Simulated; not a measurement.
## TlIO3: what symmetry allows forces and stress to be

```
Tl I O
1.0
     3.08598    1.78169    2.76014
    -3.08598    1.78169    2.76014
     0.00000   -3.56338    2.76014
Tl I O
1 1 3
Cartesian
  0.0000 0.0000 0.0801
  0.0000 0.0000 4.1928
  1.3869 0.8007 5.0281
  -1.3869 0.8007 5.0281
  0.0000 -1.6014 5.0281
```

These are results of an electronic-structure code, DFT PBE, scalar-relativistic, plane waves, PAW, not measurements.

Plane waves to 420 eV, a k mesh through Γ of 6×6×6 on the computed 5-atom cell and Gaussian smearing (0.02 eV); no spin polarisation.

This distorted cell has space group R3m, with 6 operations.

Problem. Without a calculation: in which directions can each atom feel a force?

Solution. A force must be left unchanged by every operation that keeps its atom in place, so it lies in the space that those operations leave fixed. Atoms that the group maps onto each other feel forces of one size.
| atom | site symmetry | operations at the site | equivalent to atom | allowed force (Cartesian) |
| --- | --- | --- | --- | --- |
| Tl1 | 3m | 6 | 1 | along (0.00, 0.00, 1.00) |
| I2 | 3m | 6 | 2 | along (0.00, 0.00, 1.00) |
| O3 | .m | 2 | 3 | in the plane normal to (-0.50, 0.87, 0.00) |
| O4 | .m | 2 | 3 | in the plane normal to (0.50, 0.87, 0.00) |
| O5 | .m | 2 | 3 | in the plane normal to (1.00, 0.00, 0.00) |

That leaves 4 independent force components of 15, tied by 1 condition that the forces sum to zero, so 3 remain. A relaxation in this cell that keeps the symmetry moves the atoms in these directions alone.

Problem. And the stress tensor?

Solution. It must be invariant under the point group, which leaves 2 independent components: yz, xz, xy vanish; xx = yy.

Problem. Do the computed values obey this?

Solution. Yes. Forces (eV/Å):
```
Tl1  0.000  0.000  0.036
I2   0.000  0.000 -1.594
O3   0.833  0.481  0.519
O4  -0.833  0.481  0.519
O5   0.000 -0.961  0.519
```

Stress (GPa, compression positive, xx yy zz yz xz xy): 7.03 7.03 3.91 0.00 0.00 0.00. The program imposes the same operations on density, forces and stress, so this confirms the analysis and is no independent test of the calculation.

Spin–orbit coupling is left out, which can shift energies with elements as heavy as these.

The PBE single point behind this (5 atoms in its input) took 14 s of wall time on one thread (processor not recorded). The program was a development build.
